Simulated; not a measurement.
SrGa2H2, 5 atoms in the cell. Symmetry: P-3m1, No. 164, trigonal system. The conventional cell has a = 4.393 Å, b = 4.393 Å, c = 4.699 Å, α = 90.00°, β = 90.00°, γ = 120.00°. Sr (site symmetry -3m) is surrounded by 6 H at 2.59 Å. Around Ga (site symmetry 3m) lie 1 H at 1.69 Å. H (site symmetry 3m) has 1 Ga at 1.69 Å as nearest neighbours. 

- Program: an electronic-structure code
- Task: single point
- Functional: PBE
- Potentials or basis: built-in PAW
- Cutoff: 420 eV (not typed: the program's choice for these potentials)
- k mesh: 7 × 7 × 6
- Occupations: fermi-dirac, width 0.05 eV
- Spin: no spin polarisation

Potentials or basis: built-in PAW.

The run is started by

```console
$ dft run input.yaml --threads 2 --pin off --max-ram 5120MiB --backend cpu --events-out ev --progress --plain --runs-dir out
```

Hardware: 2 threads of Arm Neoverse V1, with other jobs on the host.

**Question.** How long does it take, and how much memory?

**Answer.** Run time: 3.4 s on 2 threads of Arm Neoverse V1 (shared host), peak memory 0.37 GiB. Counts: scf iterations 7, plane waves 1545, k points 40, bands 24.
